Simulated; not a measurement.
A run of the program is set up as follows.

File input.yaml:

```yaml
crystal:
  lattice:
    - [3.8004703723, 0.0, 0.0]
    - [-1.9002351861, 3.2913038887, 0.0]
    - [0.0, 0.0, 7.0790864]
  atoms:
    - { symbol: Te, position: [0.6666666667, 0.3333333333, 0.2265916] }
    - { symbol: Te, position: [0.3333333333, 0.6666666667, 0.7734084] }
    - { symbol: Si, position: [0.0, 0.0, 0.0] }
hamiltonian:
  xc: rpbe
  pseudopotentials: { kind: paw }
  dispersion: d3bj
kpoints:
  mp_grid: { grid: [8, 8, 4] }
scf:
  occupations: { method: methfessel_paxton, width: 0.15 }
  n_extra_bands: 7
output:
  forces: true
  stress: true
  eigenvalues: true
  dos: { projected: false, de: 0.05, nscf_kmesh: { grid: [12, 12, 6] } }
  write_density: true
  write_potential: true
  elf: true
  volumetric_format: npy
```

Potentials or basis: built-in PAW.

Command:

```bash
$ dft run input.yaml --threads 2 --pin off --max-ram 5120MiB --backend cpu --events-out ev --progress --plain --runs-dir out
```

Question: Predict the pressure.

Answer: -11.0 GPa.

Question: What does it give for the density of states at the Fermi level?

Answer: 1.57 states/eV per cell.

Question: Estimate the largest force.

Answer: 0.800 eV/Å.

Forces on the atoms (eV/Å):
```
Te   0.000  0.000 -0.800
Te   0.000  0.000  0.800
Si   0.000  0.000  0.000
```

Caveat: the PAW data sets come from PBE, with cores solved anew for the run's functional, which leaves a small shift of forces and pressure. The run has no spin-orbit coupling, so splittings on Te are missing.

The run behind this (3 atoms in its input) took 4.7 s of wall time on 2 threads of Arm Neoverse V1, with a peak memory of 0.4 GiB. The host was shared, so the time is rough. The program was a development build.
